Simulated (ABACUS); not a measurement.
## NbRu under changes of volume

One of the cells (15.210 Å³/atom); the others are scaled copies at fixed shape and fractional positions:

```
CELL_PARAMETERS angstrom
3.00000 0.00000 0.00000
0.00000 3.00000 0.00000
0.00000 0.00000 3.38000
ATOMIC_POSITIONS crystal
Ru 0.50000 0.50000 0.50000
Nb 0.00000 0.00000 0.00000
```

```yaml
Program: ABACUS 3.10.1
Functional: PBE
Potentials_or_basis: PseudoDojo NC SR 0.4.1 PBE standard
Cutoff: 1361 eV
Density_cutoff: 5442 eV
Basis: DZP LCAO (the cutoffs set its grid)
k_mesh: 9 × 9 × 8
Occupations: fermi-dirac, width 0.05 eV
Spin: no spin polarisation
```

```tsv
volume (Å³/atom)	energy over the lowest point (meV/atom)	pressure (GPa)
14.297	168.88	34.3
14.602	111.16	26.9
14.906	66.87	20.1
15.210	?	?
15.514	13.50	8.5
15.818	2.33	3.5
16.123	0.00	-1.0
```

Question: What does the run at 15.210 Å³/atom give?

Answer: Energy over the lowest point 34.69 meV/atom; pressure 14.0 GPa.

Worked out: A Birch-Murnaghan fit of order 3 (a polynomial in V^(-2/3)) to the other rows has its minimum at 16.05 Å³/atom with B0 = V·E''(V) = 233 GPa and B' = 4.1 at fixed shape and positions, which overstates the stiffness. It gives 34.74 meV/atom at 15.210 Å³/atom, against the run's 34.69, and -dE/dV = 14.0 GPa, against 14.0.

Energies are extrapolated to zero smearing.

Caveats: the atomic orbitals were generated for these runs and aren't a published set; the basis of atomic orbitals isn't converged, which shifts pressures, moduli and gaps.

Time and hardware: 7 timed runs behind this (PBE equation of state; inputs of 2 atoms) needed 4 to 5.2 s of wall time each (median 4.8 s), on 4 MPI ranks of Intel Xeon Platinum 8581C (Emerald Rapids). Launch command: `OMP_NUM_THREADS=1 mpirun -np 4 abacus > log`. The hosts were shared with other jobs, which can slow a run.
